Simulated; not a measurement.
Magnetic orders of ZrFe2

Computed with an electronic-structure code, DFT PBE, scalar-relativistic, plane waves, PAW.

```
Zr Fe
1.0
     0.00000    3.54350    3.54350
     3.54350    0.00000    3.54350
     3.54350    3.54350    0.00000
Zr Fe
2 4
Direct
  0.50000 0.50000 0.50000
  0.75000 0.75000 0.75000
  0.12500 0.12500 0.12500
  0.62500 0.12500 0.12500
  0.12500 0.12500 0.62500
  0.12500 0.62500 0.12500
```

| Quantity | Value |
| --- | --- |
| plane-wave cutoff | 420 eV |
| Γ-centred k-mesh | 10×10×10 |
| occupation rule | Gaussian smearing, 0.1 eV |
| list of starting moments (μB, in atom order) | 0 0 4 4 4 4 |
| check for lower electronic states after the SCF | off |

Each order was relaxed in cell and atoms. Site moments are spin moments in atom-centred spheres that scale with the neighbour distance. The states are those that the runs reached from these starts; a lower one can exist. No antiferromagnetic start is among these.

Q: Order the starts by the energy of the state that they reach, lowest first.
A. ferromagnetic
B. no spin

A: A (0.00 meV/atom), B (113 meV/atom).

```csv
start,ends,energy above lowest (meV/atom),site moments (μB),gap on mesh (eV),volume (Å³/atom)
no spin,non-magnetic,113,none over 0.05,metal,13.77
ferromagnetic,ferromagnetic,0.00,"Zr -0.41 (×2), Fe +1.89 (×4)",metal,14.47
```

Cost: 2 runs of about 3.1 core-minutes in all, on Arm Neoverse V2 (shared hosts).